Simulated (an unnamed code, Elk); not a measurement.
Core levels of Pb

```
Pb
1.0
     3.03861   -1.75032    0.00000
     3.03861    1.75032    0.00000
    -2.11546    0.00000    6.09522
Pb
2
Cartesian
  -0.0230 0.0000 1.6683
  3.9848 0.0000 4.4269
```

Atom numbers follow the list: Pb1, Pb2.

The cell is the one relaxed in the Materials Project (mp-1057273), not relaxed further here; entries there can be hypothetical.

Computed with DFT, PBE, all-electron APW+lo, Dirac cores, scalar-relativistic bands (Elk 11.2.3 with local patches).

The runs use a Γ-centred 10×10×5 k mesh, Fermi–Dirac smearing of 0.0272 eV, R·Kmax = 8 on the mean sphere radius, lmax = 10, no spin polarisation; the unnamed code's LAPW agrees with Elk's plain run of this crystal in finding no gap (where the two part, Elk's levels and gaps are left out).

Levels are Kohn–Sham eigenvalues in eV below the Fermi level. Cores are solved by the Dirac equation on point nuclei, without Breit or QED terms; the bands are scalar-relativistic. These are initial-state values: measured binding energies are usually larger (except deep s levels of the heaviest atoms), while splittings and shifts carry over better.

Pb1 (sphere radius 2.80 bohr, 80.31 e inside): 1s 87977.7, 2s 15718.3, 2p1/2 15092.4, 2p3/2 12902.4, 3s 3769.5, 3p1/2 3487.5, 3p3/2 2998.9, 3d3/2 2536.4, 3d5/2 2432.5, 4s 850.13, 4p1/2 728.16, 4p3/2 608.55, 4d3/2 410.17, 4d5/2 387.85, 4f5/2 131.07, 4f7/2 126.04, 5s 139.52, 5p1/2 97.95, 5p3/2 75.61

Task: What are the spin–orbit splittings of the core shells of Pb1?

Result: 2p 2190.0 eV, 3p 488.6 eV, 3d 103.9 eV, 4p 119.6 eV, 4d 22.3 eV, 4f 5.0 eV, 5p 22.3 eV.

Shifts from these values (positive: deeper below the Fermi level) under changes of the run:

```
               change  Pb1 1s (eV)  Pb1 5p3/2 (eV)
       functional LDA       -69.18               ?
volume scaled by 0.97         0.00           +0.01
volume scaled by 1.03        +0.01            0.00
    functional PBEsol            ?           -0.10
volume scaled by 0.96         0.00           +0.01
volume scaled by 0.99         0.00            0.00
volume scaled by 1.02         0.00            0.00
volume scaled by 1.06        +0.01            0.00
volume scaled by 0.94        +0.01           +0.03
volume scaled by 0.98         0.00            0.00
volume scaled by 1.01         0.00            0.00
volume scaled by 1.04        +0.01            0.00
```

Task: Give the missing entry: row "functional LDA", column "Pb1 5p3/2 (eV)".

Result: -0.16.

Task: Fill in "Pb1 1s (eV)" for the row "functional PBEsol".

Result: -30.18.

Wall-clock with 2 atoms in the input: unnamed code, 80 s, on one thread of Intel Xeon Platinum 8488C (Sapphire Rapids), where recorded. Time covers all that its run computed. Some hosts were shared, and the unnamed code was a development build.
